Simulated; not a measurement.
Energy ranking of BaHI structures

Method: DFT PBEsol, scalar-relativistic, plane waves, PAW. All cells share a 420 eV cutoff and Γ-centred k meshes spaced at most 0.3 Å⁻¹ (0.19 for metals, 2π included).

Temperature and zero-point effects are left out. Larger cells and other orderings weren't all tried, so the list isn't exhaustive. Spin–orbit coupling is left out. No run is spin-polarised.

```tsv
#	started from	space group	atoms	V (Å³/atom)	ΔE (meV/atom)	gap on mesh (eV)
1	database cell	P4/nmm (No. 129)	6	27.4	0	2.42
2	sites of a reported YbCuGe cell, changed	P6_3mc (No. 186)	6	28.0	146	2.54
```

The lowest structure: Space group P4/nmm (No. 129), tetragonal, a = 4.669 Å, c = 7.540 Å. Around Ba lie 4 H at 2.67 Å; H is coordinated by 4 Ba at 2.67 Å, 4 H at 3.30 Å and 4 I at 3.46 Å; I has 4 H at 3.46 Å, 6 Ba at 3.53–3.86 Å and 4 I at 4.10 Å (next I at 4.67 Å). Its energy against the elements is -1.279 eV/atom. Formation energies are uncorrected and refer to the lowest elemental structures computed at the same level (H₂ as a molecule).

```
Ba H I
1.0
     4.66892    0.00000    0.00000
     0.00000    4.66892    0.00000
     0.00000    0.00000    7.53999
Ba H I
2 2 2
Cartesian
  0.0000 2.3345 1.3032
  2.3345 0.0000 6.2367
  0.0000 0.0000 0.0000
  2.3345 2.3345 0.0000
  0.0000 2.3345 4.9842
  2.3345 0.0000 2.5558
```

The second: Space group P6_3mc (No. 186), hexagonal, a = 4.326 Å, c = 10.375 Å. Ba has 3 H at 2.52 Å; H is coordinated by 3 Ba at 2.52 Å, 1 I at 3.02 Å and 3 I at 3.31 Å; around I lie 1 H at 3.02 Å, 3 H at 3.31 Å and 6 Ba at 3.54–3.66 Å (next I at 4.33 Å).

Cost: 10 of the runs behind this took 3.8 s to 2 min of wall time each (median 6.5 s), on 1 to 4 threads of various Arm Neoverse and Intel Xeon processors (where recorded). Among them: PBEsol relaxation (2 atoms), 6.5 s on one thread; PBEsol cell relaxation (6 runs), 5 s to 2 min each on 1 to 4 threads. The times give a sense of scale, and aren't a controlled comparison. Some hosts were shared with other jobs. The program was a development build.
